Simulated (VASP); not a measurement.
# TlPb under changes of volume

One of the cells (31.208 Å³/atom); the others are scaled copies at fixed shape and fractional positions:

```
Pb Tl
1.0
     1.75472    1.01309    5.85172
    -1.75472    1.01309    5.85172
     0.00000   -2.02618    5.85172
Pb Tl
1 1
Cartesian
  0.0000 0.0000 0.0000
  0.0000 0.0000 8.7776
```

The cell comes from a database or a generator and needn't be the stable form of this composition.

```yaml
Program: VASP 6.6.1
Functional: PBE
Potentials_or_basis: VASP PAW PBE potentials, release 64 (Pb_d, Tl_d)
Cutoff: 520 eV
k_mesh: 9 × 9 × 9
Occupations: fermi-dirac, width 0.05 eV
Spin: no spin polarisation
```

| volume (Å³/atom) | energy over the lowest point (meV/atom) | pressure (GPa) |
| --- | --- | --- |
| 28.760 | ? | ? |
| 29.372 | 20.22 | 2.9 |
| 29.984 | 10.40 | 2.0 |
| 31.208 | 0.64 | 0.4 |
| 31.819 | 0.00 | -0.2 |
| 32.431 | 1.76 | -0.8 |

Q: What does the run at 28.760 Å³/atom give?

A: Energy over the lowest point 33.86 meV/atom; pressure 4.0 GPa.

Worked out: A Birch-Murnaghan fit of order 3 (a polynomial in V^(-2/3)) to the other rows has its minimum at 31.67 Å³/atom with B0 = V·E''(V) = 34 GPa and B' = 5.0 at fixed shape and positions, which overstates the stiffness. It gives 33.89 meV/atom at 28.760 Å³/atom, against the run's 33.86, and -dE/dV = 4.1 GPa, against 4.0.

Energies are extrapolated to zero smearing.

Run times: 6 timed runs behind this (PBE equation of state; inputs of 2 atoms) took 2.3 to 3.2 min of wall time each (median 3 min), on one MPI rank of Intel Xeon Platinum 8375C (Ice Lake). Launch command: `mpirun -np 1 vasp_std > vasp.out`. The hosts were shared with other jobs, which can slow a run.
